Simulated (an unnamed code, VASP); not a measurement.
# Two plane-wave programs on TlCl

The input INCAR:

```
SYSTEM = TlCl
PREC = Accurate
ENCUT = 520
EDIFF = 1E-6
ISMEAR = 0
SIGMA = 0.05
LREAL = .False.
LASPH = .True.
NELM = 80
ALGO = Fast
ISIF = 2
LWAVE = .False.
LCHARG = .False.
GGA = PE
IVDW = 12
NBANDS = 17
```

KPOINTS

```
Automatic mesh
0
Gamma
  8 8 8
  0 0 0
```

File POSCAR:

```
TlCl
1.0
    4.0069108048      0.0000000000      0.0000000000
    0.0000000000      4.0069108048      0.0000000000
    0.0000000000      0.0000000000      4.1046794285
Tl Cl
1 1
Direct
    0.0000000000      0.0000000000      0.0000000000
    0.5000000000      0.5000000000      0.5000000000
```

Input for the unnamed code:

```yaml
crystal:
  lattice:
    - [4.0069108048, 0.0, 0.0]
    - [0.0, 4.0069108048, 0.0]
    - [0.0, 0.0, 4.1046794285]
  atoms:
    - { symbol: Tl, position: [0.0, 0.0, 0.0] }
    - { symbol: Cl, position: [0.5, 0.5, 0.5] }
basis:
  ecutwfc: 420
kpoints:
  mp_grid: { grid: [8, 8, 8] }
hamiltonian:
  xc: pbe
  dispersion: d3bj
scf:
  occupations: { method: gaussian, width: 0.05 }
output:
  forces: true
  stress: true
  eigenvalues: true
```

Alike in both runs: task single point; functional PBE; dispersion D3(BJ); k mesh 8 × 8 × 8; occupations gaussian, width 0.05 eV; no spin polarisation.

|  | VASP | unnamed code |
| --- | --- | --- |
| version | VASP 6.6.1 | unnamed code |
| potentials or method | VASP PAW PBE potentials, release 64 (Tl_d, Cl) | scalar-relativistic, plane waves, PAW |
| plane-wave cutoff (eV) | 520 | 420 |
| valence electrons in the cell | 20 | 20 |

VASP gave:

- gap on the k mesh at the Fermi level (eV): 2.34
- least direct gap on the mesh (eV): 2.38
- pressure (GPa): 1.0
- largest component of the traceless stress (GPa): 0.62

Q: Estimate the unnamed code's values.

A: gap on the k mesh at the Fermi level (eV): 2.33; least direct gap on the mesh (eV): 2.37; pressure (GPa): 1.1; largest component of the traceless stress (GPa): 0.62.

The unnamed code warned: «dispersion_switch_in_reach».

Caveats: spin-orbit coupling is left out, which as a rule narrows the gap of such compounds by several tenths of an eV. A k mesh can miss the band edges.

Run times:

|  | unnamed code | VASP |
| --- | --- | --- |
| wall time | 3.5 s | not given |
| run on | 1 thread | 1 core |
| processor | AMD EPYC 9R45 (Zen 5) | Intel Xeon Platinum 8488C (Sapphire Rapids) |
| launch command | `dft run input.yaml --threads 1 --pin off --max-ram 2048MiB --backend cpu --events-out ev --progress --plain --runs-dir out` | `mpirun -np 1 vasp_std > vasp.out` |

Each time is that of a single run on a shared host, so it is rough. A time includes anything else that the run computed. The unnamed code was a development build. These times show the scale of the cost.
